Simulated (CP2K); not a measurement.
Runs of CP2K 2026.2 on Hf. The structure is cubic, space group Im-3m (No. 229). Conventional cell: a = 3.610 Å, b = 3.610 Å, c = 3.610 Å, α = 90.00°, β = 90.00°, γ = 90.00°. Hf (site symmetry m-3m) has 8 Hf at 3.13 Å as nearest neighbours. This isn't the form of Hf at room conditions, which is hcp.

```csv
level,potentials or basis,EPS_DEFAULT,NGRIDS,basis sets,potentials,points a segment of the path (NPOINTS),gap on the mesh (eV),pressure (GPa)
r2SCAN,POTENTIAL_UZH Hf GTH-SCAN-q12; TZVP-MOLOPT-SCAN-GTH basis,1.0E-10,4,Hf TZVP-MOLOPT-SCAN-GTH-q12,Hf GTH-SCAN-q12 of POTENTIAL_UZH,6,none,(a)
LDA,GTH_POTENTIALS Hf GTH-PADE-q12; TZVP-MOLOPT-PBE-GTH basis,1.0E-10,5,Hf TZVP-MOLOPT-PBE-GTH-q12,Hf GTH-PADE-q12 of GTH_POTENTIALS,10,none,-32.4
TB-mBJ,POTENTIAL_UZH Hf GTH-PBE-q12; TZVP-MOLOPT-PBE-GTH basis,1.0E-9,5,Hf TZVP-MOLOPT-PBE-GTH-q12,Hf GTH-PBE-q12 of POTENTIAL_UZH,10,none,-
PBEsol,POTENTIAL_UZH Hf GTH-PBE-q12; TZVP-MOLOPT-PBE-GTH basis,1.0E-10,4,Hf TZVP-MOLOPT-PBE-GTH-q12,Hf GTH-PBE-q12 of POTENTIAL_UZH,10,none,-7.9
```

Alike in all rows: task band structure; no spin polarisation; cell as given; k mesh 10 × 10 × 10; smearing fermi-dirac 0.05 eV.

**Question.** Estimate the missing entries.

**Answer.** (a) -8.1.

Caveats: spin-orbit coupling is left out, which moves the levels of the heavy elements; the basis of atomic orbitals isn't converged, which shifts pressures, moduli and gaps; the potentials were made for another functional, which shifts forces and pressure (some runs); the pressure on the cell as given is tens of GPa (some runs); this is a model potential without an energy functional, so only levels have meaning (some runs).

A k mesh can miss the band edges, and the runs leave out spin-orbit coupling on Hf.

A gap of «none» marks a metal or a gap under the smearing width.

Runs at the PBE level aren't shown here.

Wall-clock times: LDA band structure, 32 s; PBEsol band structure, 32 s; TB-mBJ band structure, 48 s; r2SCAN band structure, 63 s. They ran on 2 threads of AMD EPYC 9R14 (Zen 4). Launch command: `OMP_NUM_THREADS=2 cp2k.psmp -i hf_bands.inp -o hf_bands.out`. Each time covers all that its run computed. The hosts were shared, so the times are rough.
